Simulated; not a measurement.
Ni3Se2 (R32)

Theory: DFT PBEsol, scalar-relativistic, plane waves, PAW.

Settings: cutoff 420 eV, Γ-centred mesh 12×12×12 on the computed 5-atom cell, Gaussian smearing of 0.10 eV; no spin polarisation.

The structure is relaxed at this level of theory with its symmetry kept. Whether it is the stable form of this composition wasn't checked.

```yaml
crystal:
  lattice:
    - [2.96815, 1.71366, 2.37450]
    - [-2.96815, 1.71366, 2.37450]
    - [0.00000, -3.42732, 2.37450]
  atoms:
    - { symbol: Ni, position: [0.00000, 0.24726, 0.75274] }
    - { symbol: Ni, position: [0.75274, 0.00000, 0.24726] }
    - { symbol: Ni, position: [0.24726, 0.75274, 0.00000] }
    - { symbol: Se, position: [0.26008, 0.26008, 0.26008] }
    - { symbol: Se, position: [0.73992, 0.73992, 0.73992] }
```

(1) Formation energy from the elements' standard states (uncorrected)?

(2) Density of states at the Fermi level?

(3) Löwdin character within 0.5 eV of the Fermi level?

(4) Bader charges (e)?

A ferromagnetic start lost its moments in a first run, so spin was left out; other magnetic orders weren't tried.

Answers

(1) -0.305 eV/atom.

(2) 1.98 states/eV per cell.

(3) Ni 3d 67 %, Se 4p 25 %, unprojected 4 %.

(4) Ni (3 in the cell) 0.20, Se (2 in the cell) -0.30.

Timing: 3 timed runs behind this took 6.6 s to 7.4 min of wall time each, on one thread of Arm Neoverse V1 (where recorded). For example: PBEsol single point, 7.4 min. Launch command of the longest: `dft run input.yaml --threads 1 --pin off --max-ram 2560MiB --backend cpu --events-out ev --progress --plain --runs-dir out`. Some hosts were shared, and the program was a development build.
